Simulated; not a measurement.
# ZrAsRu (P-62m) under several functionals

Plane-wave DFT with scalar-relativistic PAW potentials. The same structure was relaxed (cell and atoms, symmetry kept) in separate runs at each level. Whether it is the stable form of this composition wasn't checked. No spin polarisation.

Q: How do the levels LDA, PBE, PBE+D3(BJ), PBEsol, r2SCAN compare?

A:
| level | cutoff (eV) | k mesh | V (Å³/atom) | a (Å) | c (Å) | B0 (GPa) |
| --- | --- | --- | --- | --- | --- | --- |
| LDA | 420 | 6×6×10 | 15.757 | 6.508 | 3.866 | – |
| PBEsol | 420 | 6×6×10 | 16.067 | 6.549 | 3.893 | 206 |
| PBE+D3(BJ) | 420 | 6×6×10 | 16.094 | 6.556 | 3.892 | – |
| r2SCAN | 500 | 6×6×10 | 16.406 | 6.590 | 3.926 | 200 |
| PBE | 420 | 6×6×10 | 16.611 | 6.624 | 3.934 | – |

The usual order of volumes, LDA < PBEsol < PBE, holds here (15.757, 16.067, 16.611 Å³/atom). As a rule LDA overbinds; PBEsol, built on the gradient expansion of slowly varying densities, lies between LDA and PBE; PBE's stronger gradient term for exchange weakens bonds. Adding D3 to PBE changes the volume by -3.1 %; the term is attractive, so it pulls cells in. In metals the pairwise form ignores screening by the conduction electrons, so it can pull in too far. r2SCAN lies 1.2 % under PBE in volume. B0 goes from 206.3 to 200.3 GPa as the volume grows by 2.1 %; on one curve with B' = 4.6 the volume alone, B ∝ V^(−B'), would give 187.5 GPa, and the rest of the difference is the functional's own stiffness.

Time and hardware: 20 of the runs behind this (inputs of 9 atoms) took 1.8 to 4.3 min of wall time each (median 2.7 min), on 2 threads of various Arm Neoverse and Intel Xeon processors. Of these: PBEsol fixed-volume relaxation (7 runs), 1.8 to 2.2 min each; r2SCAN cell relaxation, 4.3 min. The times give a sense of scale, and aren't a controlled comparison. The hosts were shared, so the times are rough. The program was a development build.
